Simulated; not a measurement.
# ZnF2 with sulfur replacing F: Gradients around a point defect

Defect: sulfur replacing F, cell charge -1, 36 atoms; a supercell of ZnF2 (rutile type, P4_2/mnm) built from a computed structure from the Materials Project (it need not be an observed phase), with all atoms left at the host's positions.

Space group Pmm2 (No. 25); a = 6.6510, b = 9.3987, c = 6.6510 Å.

| site | Wyckoff | site symmetry | x | y | z |
| --- | --- | --- | --- | --- | --- |
| Zn1 | 2g | m.. | 0.0000 | 0.1667 | 0.5000 |
| Zn2 | 1b | mm2 | 0.0000 | 0.5000 | 0.5000 |
| Zn4 | 2h | m.. | 0.5000 | 0.1667 | 0.0000 |
| Zn5 | 1d | mm2 | 0.5000 | 0.5000 | 0.0000 |
| Zn7 | 1a | mm2 | 0.0000 | 0.0000 | 0.0000 |
| Zn8 | 2g | m.. | 0.0000 | 0.3333 | 0.0000 |
| Zn10 | 1c | mm2 | 0.5000 | 0.0000 | 0.5000 |
| Zn11 | 2h | m.. | 0.5000 | 0.3333 | 0.5000 |
| S | 1a | mm2 | 0.0000 | 0.0000 | 0.6969 |
| F14 | 2g | m.. | 0.0000 | 0.3333 | 0.6969 |
| F16 | 1c | mm2 | 0.5000 | 0.0000 | 0.1969 |
| F17 | 2h | m.. | 0.5000 | 0.3333 | 0.1969 |
| F19 | 4i | 1 | 0.6969 | 0.1667 | 0.5000 |
| F20 | 2f | .m. | 0.6969 | 0.5000 | 0.5000 |
| F22 | 4i | 1 | 0.1969 | 0.1667 | 0.0000 |
| F23 | 2f | .m. | 0.1969 | 0.5000 | 0.0000 |
| F25 | 1a | mm2 | 0.0000 | 0.0000 | 0.3031 |
| F26 | 2g | m.. | 0.0000 | 0.3333 | 0.3031 |
| F28 | 1c | mm2 | 0.5000 | 0.0000 | 0.8031 |
| F29 | 2h | m.. | 0.5000 | 0.3333 | 0.8031 |

One atom of each set is listed; the run and its k-mesh use a cell of 36 atoms with edges of 6.65, 6.65, 9.40 Å.

Computed with an electronic-structure code: DFT, PBE, plane waves and PAW, scalar-relativistic, 420 eV cutoff, Γ-centred 3×3×2 k-points, Fermi–Dirac smearing 0.01 eV, cell charge -1.

C_Q = eQV_zz/h, which is 24.18 MHz for Q = 1 b and V_zz = 10²¹ V/m²; η = (V_xx − V_yy)/V_zz.

Moments used: Q(33S) = -69.40 mb; Q(67Zn) = 122.0 mb. A dash for C_Q marks nuclei without such a moment.

The last gradient column comes from a run on the pure host: its own cell of 6 atoms at the same lattice, PBE, 7×7×11 k-points, atoms as given. Small differences can come from the two k-meshes. Its pressure is 6 GPa.

Task: List the sites by distance from the defect with their parameters.

Result: The run is not spin-polarised.

```tsv
site	atoms alike	distance (Å)	to the next image (Å)	V_zz (10²¹ V/m²)	η	C_Q (MHz)	V_zz (η) in the pure host
S	1	0.00	6.65	-8.79	0.10	14.8	F -8.97 (0.42)
Zn7	1	2.02	4.63	-8.93	0.22	-26.3	2.11 (0.03)
Zn1	2	2.04	5.57	-6.73	0.45	-19.8	2.11 (0.03)
F25	1	2.62	4.03	-7.80	0.11	–	-8.97 (0.42)
F19	4	2.87	5.06	-8.51	0.23	–	-8.97 (0.42)
F22	4	2.87	5.06	-9.01	0.56	–	-8.97 (0.42)
F14	2	3.13	6.27	-8.20	0.76	–	-8.97 (0.42)
F28	1	3.40	3.40	-9.93	0.32	–	-8.97 (0.42)
Zn10	1	3.57	3.57	1.86	0.32	5.49	2.11 (0.03)
F17	2	5.65	5.65	-8.79	0.40	–	-8.97 (0.42)
Zn5	1	6.10	6.10	2.08	0.20	6.13	2.11 (0.03)
```

The nearest sites are listed, then the nearest (where missing) and the farthest of each element: 11 of 20 sites, with |V_zz| up to 8.97 on the others.

Against the pure host, among the host's own atoms, the gradient tensor moves most on Zn7 at 2.02 Å, by 7.90 along its most changed direction (V_zz from 2.11 to -8.93, now along another axis); on Zn5, the farthest listed (6.10 Å), it moves by 0.19. On Zn7 and Zn1 the largest value lies along another axis than in the host, so the two V_zz can't be compared directly.

The impurity has 3 Zn at 2.02–2.04 Å.

The defect repeats with the cell of 36 atoms, so it feels its images. F28, Zn10, F17 and Zn5 lie about as near to a second image as to the first, so V_zz and η there (zeros too) aren't those beside a lone defect. A uniform background compensates the cell's charge. The cell keeps the host's lattice, and with the defect in it the PBE pressure is 12 GPa (in a charged cell this depends on the convention for the mean potential). The neighbours have not yet relaxed around the defect (largest force 2.7 eV/Å), and relaxing can change the values around it severalfold.

Hardware: 1 thread of Intel Xeon 6975P-C (Granite Rapids) (x86_64; 32 cores open to the job, memory cap 3.0 GiB, no GPU), a shared host with a load of 0.2 a core. Wall time 60 s, CPU time 58 s, peak memory 1 GiB.
